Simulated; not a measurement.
Write the native input for the program that does the following.

| Item | Value |
| --- | --- |
| Task | relaxation of cell and atoms |
| Functional | PBEsol |
| Potentials or basis | built-in PAW |
| Cutoff | 420 eV (not typed: the program's choice for these potentials) |
| k mesh | 5 × 8 × 4 |
| Occupations | fermi-dirac, width 0.05 eV |
| Spin | no spin polarisation |

Crystal: AsRu.

```xyz
8
Lattice="5.7315 0.0000 0.0000 0.0000 3.3428 0.0000 0.0000 0.0000 6.3687" Properties=species:S:1:pos:R:3 pbc="T T T"
Ru    0.0311    2.5071    1.3022
Ru    5.7004    0.8357    5.0665
Ru    2.8969    2.5071    1.8822
Ru    2.8346    0.8357    4.4865
As    4.6069    2.5071    3.6295
As    1.1246    0.8357    2.7391
As    1.7411    2.5071    5.9235
As    3.9904    0.8357    0.4452
```

The cell is a database's computed one.

The input as run:

input.yaml

```yaml
crystal:
  lattice:
    - [5.7315034, 0.0, 0.0]
    - [0.0, 3.34277818, 0.0]
    - [0.0, 0.0, 6.36869092]
  atoms:
    - { symbol: Ru, position: [0.00542911, 0.75, 0.20446356] }
    - { symbol: Ru, position: [0.99457089, 0.25, 0.79553644] }
    - { symbol: Ru, position: [0.50542911, 0.75, 0.29553644] }
    - { symbol: Ru, position: [0.49457089, 0.25, 0.70446356] }
    - { symbol: As, position: [0.80377985, 0.75, 0.56990481] }
    - { symbol: As, position: [0.19622015, 0.25, 0.43009519] }
    - { symbol: As, position: [0.30377985, 0.75, 0.93009519] }
    - { symbol: As, position: [0.69622015, 0.25, 0.06990481] }
hamiltonian:
  xc: pbesol
  pseudopotentials: { kind: paw }
kpoints:
  mp_grid: { grid: [5, 8, 4] }
scf:
  occupations: { method: fermi_dirac, width: 0.05 }
output:
  forces: true
  stress: true
  eigenvalues: true
relax:
  f_tol: 0.01
  max_steps: 40
  cell: { stress_tol: 0.05 }
```

Potentials or basis: built-in PAW.

The run is started by

```console
$ dft run input.yaml --threads 4 --pin off --max-ram 11264MiB --backend cpu --events-out ev --progress --plain --runs-dir out
```

Results of the run:

```yaml
Relaxed_volume: 14.89 Å³/atom
Relaxed_cell: a = 5.687 Å, b = 3.305 Å, c = 6.338 Å, α = 90.00°, β = 90.00°, γ = 90.00°
Space_group_after_relaxing_to_0.05_Å: Pnma (No. 62)
Energy_gained_by_relaxing: 6.3 meV/atom
Ionic_steps: 7
Pressure_after_relaxing: 0.0 GPa
Band_gap_on_the_k_mesh: none (metal or under the smearing width)
```

Caveat: the plane-wave basis is chosen anew once the cell has moved, so the energies of steps on either side of that aren't comparable; the PAW data sets come from PBE, with cores solved anew for the run's functional, which leaves a small shift of forces and pressure.

It took 47 s on 4 threads of Arm Neoverse V2, with other jobs on the host, peak memory 0.71 GiB.
